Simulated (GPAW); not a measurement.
The system is I.

```
I
1.0
     0.00000    2.36560    3.90984
     2.19225    0.00000    3.90984
     2.19225    2.36560    0.00000
I
1
Direct
  0.00000 0.00000 0.00000
```

| Property | Result |
| --- | --- |
| Program | GPAW 26.7.0 |
| Task | relaxation of cell and atoms |
| Functional | M06-L |
| Potentials or basis | GPAW PAW data sets (gpaw-data 1.2.1) |
| Cutoff | 600 eV |
| Basis | pw |
| k mesh | 7 × 7 × 7 |
| Occupations | fermi-dirac, width 0.05 eV |
| Spin | no spin polarisation |

At the start: pressure 2.0 GPa; volume 40.55 Å³/atom.

Problem. How do energy, volume and symmetry change on relaxing?

Solution. Over 13 steps the energy falls by 65.0 meV/atom and the volume is 40.07 Å³/atom (-1.2 %); space group I4/mmm (No. 139, to 0.05 Å).

The path:
```
step  energy change (eV)  largest force (eV/Å)  pressure (GPa)  volume (Å³)
   1              0.0000                0.0000            2.04        40.55
   2             -0.0278                0.0000            0.83        41.46
   3             -0.0484                0.0000           -0.58        42.52
   4             -0.0524                0.0000           -0.82        42.47
   5             -0.0578                0.0000           -0.86        41.79
   6             -0.0608                0.0000           -0.53        40.86
   7             -0.0624                0.0000           -0.10        40.14
   8             -0.0629                0.0000            0.07        39.98
   9             -0.0632                0.0000            0.11        39.96
  10             -0.0639                0.0000            0.19        39.92
  11             -0.0646                0.0000            0.18        39.94
  12             -0.0649                0.0000            0.09        40.01
  13             -0.0650                0.0000            0.02        40.07
```

Final structure:
```
I
1.0
     0.00000    2.36586    3.56931
     2.37253    0.00000    3.56931
     2.37253    2.36586    0.00000
I
1
Direct
  0.00000 0.00000 0.00000
```

Caveat: the real-space grid changes only in steps as the cell moves; the PAW data sets were made with another functional, which shifts forces and pressure a little; an odd number of electrons without spin polarisation forces a metal; a magnetic or distorted state may lie lower.

Time and hardware: the M06-L cell relaxation behind this took 20 min on one thread of Intel Xeon 6975P-C (Granite Rapids). The host was shared, so the time is rough.
